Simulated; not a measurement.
Cells of relaxed bulk InPt3 (Pm-3m, 15.91 Å³/atom, gap on the mesh 0.00 eV) whose upper half is shifted onto another sublattice; atoms and the cell's height are relaxed. Energies are the mean of the cell's two boundaries over the bulk on a matched mesh.

Theory: DFT PBEsol, scalar-relativistic, plane waves, PAW.

Cutoff 420 eV; k points 9×9×3 on the computed 24-atom cell (Γ-centred); Gaussian smearing, width 0.10 eV; no spin polarisation.

Start ((111), shift by [0.5, 0.5, 0] of the cube):

```yaml
crystal:
  lattice:
    - [5.64676, 0.00000, 0.00000]
    - [-2.82338, 4.89024, 0.00000]
    - [0.00000, 0.00000, 13.83169]
  atoms:
    - { symbol: In, position: [0.00000, 0.00000, 0.00000] }
    - { symbol: In, position: [0.66667, 0.33333, 0.16667] }
    - { symbol: In, position: [0.33333, 0.66667, 0.33333] }
    - { symbol: Pt, position: [0.00000, 0.50000, 0.00000] }
    - { symbol: Pt, position: [0.66667, 0.83333, 0.16667] }
    - { symbol: Pt, position: [0.33333, 0.16667, 0.33333] }
    - { symbol: Pt, position: [0.50000, 0.50000, 0.50000] }
    - { symbol: Pt, position: [0.83333, 0.16667, 0.33333] }
    - { symbol: Pt, position: [0.16667, 0.83333, 0.16667] }
    - { symbol: Pt, position: [0.50000, 0.00000, 0.50000] }
    - { symbol: Pt, position: [0.16667, 0.33333, 0.16667] }
    - { symbol: Pt, position: [0.83333, 0.66667, 0.33333] }
    - { symbol: Pt, position: [0.00000, 0.00000, 0.50000] }
    - { symbol: Pt, position: [0.66667, 0.33333, 0.66667] }
    - { symbol: Pt, position: [0.33333, 0.66667, 0.83333] }
    - { symbol: In, position: [0.00000, 0.50000, 0.50000] }
    - { symbol: In, position: [0.66667, 0.83333, 0.66667] }
    - { symbol: In, position: [0.33333, 0.16667, 0.83333] }
    - { symbol: Pt, position: [0.50000, 0.50000, 0.00000] }
    - { symbol: Pt, position: [0.83333, 0.16667, 0.83333] }
    - { symbol: Pt, position: [0.16667, 0.83333, 0.66667] }
    - { symbol: Pt, position: [0.50000, 0.00000, 0.00000] }
    - { symbol: Pt, position: [0.16667, 0.33333, 0.66667] }
    - { symbol: Pt, position: [0.83333, 0.66667, 0.83333] }
```

Q: Relax it.

A: The free energy falls by 12 meV/atom.

* boundary energy (mJ/m²): 275
* excess width (Å): 0.02
* gap on the mesh (eV): 0

Relaxed structure:
```
CELL_PARAMETERS angstrom
5.64676 0.00000 0.00000
-2.82338 4.89024 0.00000
0.00000 0.00000 13.86294
ATOMIC_POSITIONS crystal
In 0.98187 0.99093 0.00439
In 0.66667 0.33333 0.16667
In 0.35147 0.67573 0.32895
Pt 0.99030 0.49515 0.00189
Pt 0.66667 0.83333 0.16667
Pt 0.34303 0.17152 0.33144
Pt 0.48429 0.49007 0.49721
Pt 0.84904 0.17244 0.33612
Pt 0.16667 0.83333 0.16667
Pt 0.48429 0.99423 0.49721
Pt 0.16667 0.33333 0.16667
Pt 0.84904 0.67660 0.33612
Pt 0.99030 0.99515 0.50189
Pt 0.66667 0.33333 0.66667
Pt 0.34303 0.67152 0.83144
In 0.98187 0.49093 0.50439
In 0.66667 0.83333 0.66667
In 0.35147 0.17573 0.82895
Pt 0.48429 0.49423 0.99721
Pt 0.84904 0.17660 0.83612
Pt 0.16667 0.83333 0.66667
Pt 0.48429 0.99007 0.99721
Pt 0.16667 0.33333 0.66667
Pt 0.84904 0.67244 0.83612
```

Spin-orbit coupling is left out, which matters for the bands of heavy elements.

Small energy differences in metals hang on the k mesh (about 10 mJ/m² or 1 to 2 meV/atom on the mesh of the relaxation).

The run took 12 min on 4 threads of Arm Neoverse V2 (shared host), peak memory 4.8 GiB.